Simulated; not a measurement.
Polymorphs of RbAlF₄

These are results of DFT r2SCAN, scalar-relativistic, plane waves, PAW, not measurements. All cells share a 500 eV cutoff and Γ-centred k meshes spaced at most 0.3 Å⁻¹ (0.19 for metals, 2π included).

All energies are static (0 K, no zero-point motion). Larger cells and other orderings weren't all tried, so the list isn't exhaustive. For metals, differences of a few meV/atom aren't resolved. The magnetic state reached may not be the lowest. Magnetic atoms first started from parallel or listed moments, and other orders weren't tried. A dash marks a run without spin. The functional can misorder magnetic and non-magnetic phases.

| # | started from | space group | atoms | V (Å³/atom) | ΔE (meV/atom) | gap on mesh (eV) | net m per atom / largest site m (μB) |
| --- | --- | --- | --- | --- | --- | --- | --- |
| 1 | database cell | P4/mbm (No. 127) | 12 | 13.7 | 0 | 8.18 | - |
| 2 | database cell | P4/mmm (No. 123) | 6 | 14.0 | 4 | 8.06 | - |
| 3 | sites of a reported MgInCu4 cell | F-43m (No. 216) | 6 | 13.8 | 2642 | 0.00 | 0.33 / 0.43 |

The first two are tied within the noise. The first: Space group P4/mbm (No. 127), tetragonal, a = 5.115 Å, c = 6.285 Å. Rb has 8 F at 2.91 Å (next F at 3.48 Å); around Al lie 6 F at 1.76–1.84 Å; around F on Wyckoff site g (4 atoms of the primitive cell) lie 2 Al at 1.84 Å; F on Wyckoff site e (4 atoms of the primitive cell) is coordinated by 1 Al at 1.76 Å. Its energy against the elements is -3.653 eV/atom. The zero of energy is the lowest elemental structures computed at the same level (F₂ as a molecule); no fitted shifts are applied.

Space group P4/mbm (No. 127). a = 5.115 Å, b = 5.115 Å, c = 6.285 Å, α = 90.00°, β = 90.00°, γ = 90.00°
| atom | site | symmetry | x | y | z |
| --- | --- | --- | --- | --- | --- |
| Rb | 2c | m.mm | 0.0000 | 0.5000 | 0.5000 |
| Al | 2a | 4/m.. | 0.0000 | 0.0000 | 0.0000 |
| F | 4g | m.2m | 0.2066 | 0.7066 | 0.0000 |
| F | 4e | 4.. | 0.0000 | 0.0000 | 0.2805 |

The second: Space group P4/mmm (No. 123), tetragonal, a = 3.659 Å, c = 6.266 Å. Rb is coordinated by 8 F at 2.93 Å; Al is coordinated by 6 F at 1.76–1.83 Å; around F on Wyckoff site f (2 atoms of the primitive cell) lie 2 Al at 1.83 Å; around F on Wyckoff site g (2 atoms of the primitive cell) lie 1 Al at 1.76 Å.

Cost: 9 of the runs behind this needed 4.1 s to 3.6 min of wall time each (median 41 s), on one thread of various AMD EPYC, Arm Neoverse and Intel Xeon processors (where recorded). Launch command of the longest: `dft run input.yaml --threads 1 --pin off --max-ram 2560MiB --backend cpu --events-out ev --progress --plain --runs-dir out`. Some hosts were shared, and the program was a development build.
